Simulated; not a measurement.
## InH3O3: Quadrupolar parameters

The cell is a computed structure from the Materials Project (it need not be an observed phase).

```xyz
28
Lattice="5.6493 3.2616 2.2806 -5.6493 3.2616 2.2806 0.0000 -6.5233 2.2806" Properties=species:S:1:pos:R:3 pbc="T T T"
In    0.0000   -3.2616    1.1403
In    2.8247    1.6308    1.1403
In   -2.8247    1.6308    1.1403
In    0.0000    0.0000    3.4209
H     3.1017    0.6504    3.5455
H    -3.1017   -0.6504    3.2963
H    -1.7750   -0.7421    1.6277
H     1.7750    0.7421    5.2140
H    -0.9876   -3.0114    3.5455
H     0.9876    3.0114    3.2963
H     0.2449    1.9083    1.6277
H    -0.2449   -1.9083    5.2140
H    -2.1141    2.3610    3.5455
H     2.1141   -2.3610    3.2963
H     1.5302   -1.1662    1.6277
H    -1.5302    1.1662    5.2140
O     3.7936    1.1056    3.0052
O    -3.7936   -1.1056    3.8366
O    -1.8065    0.0578    2.2160
O     1.8065   -0.0578    4.6258
O    -0.9393   -3.8382    3.0052
O     0.9393    3.8382    3.8366
O     0.9533    1.5356    2.2160
O    -0.9533   -1.5356    4.6258
O    -2.8543    2.7326    3.0052
O     2.8543   -2.7326    3.8366
O     0.8532   -1.5934    2.2160
O    -0.8532    1.5934    4.6258
```

Sites (sets of like atoms) are named by element and the number of their first atom in this list.

The numbers come from a DFT calculation (r2SCAN, plane waves and PAW, scalar-relativistic, 500 eV cutoff, Γ-centred 5×5×5 k-points, Fermi–Dirac smearing 0.02 eV).

C_Q = eQV_zz/h, which is 24.18 MHz for Q = 1 b and V_zz = 10²¹ V/m²; η = (V_xx − V_yy)/V_zz.

¹¹⁵In: I = 9/2, Q = 772.0 mb; ²H: I = 1, Q = 2.858 mb; O-17: I = 5/2, Q = -25.58 mb. Q values from Pyykkö, Mol. Phys. 116, 1328 (2018).

(1) Give the quadrupolar parameters of the distinct sites.

Answers

(1) 

```
site  atoms (order as listed)                                             first shell  V_zz (10²¹ V/m²)     η  C_Q (MHz)
 In1                  1, 2, 3                                      6 O at 2.16–2.20 Å              4.51  0.34       84.2
 In4                        4                                           6 O at 2.17 Å            -0.081  0.00      -1.52
  H5      5, 6, 9, 10, 13, 14                       1 O at 0.99 Å; also 1 O at 1.83 Å              3.18  0.05      0.220
  H7     7, 8, 11, 12, 15, 16                       1 O at 0.99 Å; also 1 O at 1.68 Å              2.94  0.07      0.203
 O17   17, 18, 21, 22, 25, 26  1 H at 0.99 Å, 2 In at 2.17–2.20 Å; also 1 H at 1.68 Å              8.91  0.87      -5.51
 O19   19, 20, 23, 24, 27, 28  1 H at 0.99 Å, 2 In at 2.16–2.17 Å; also 1 H at 1.83 Å             -8.13  0.88       5.03
```

An axis of threefold or higher order runs through In4, so V_zz lies along it and η is zero. At H5 and H7 V_zz points along its bond to O (within 1°) in each case.

Without spin–orbit coupling (the program notes it for In) the gradients can shift by some per cent, and by up to a factor of two, as the program warns.

Timing: the run behind this (28 atoms in its input) took 2.1 min (wall time) on one thread of Arm Neoverse V1. Command: `dft run input.yaml --threads 1 --pin off --max-ram 2560MiB --backend cpu --events-out ev --progress --plain --runs-dir out`. The host was shared with other jobs. The program was a development build.
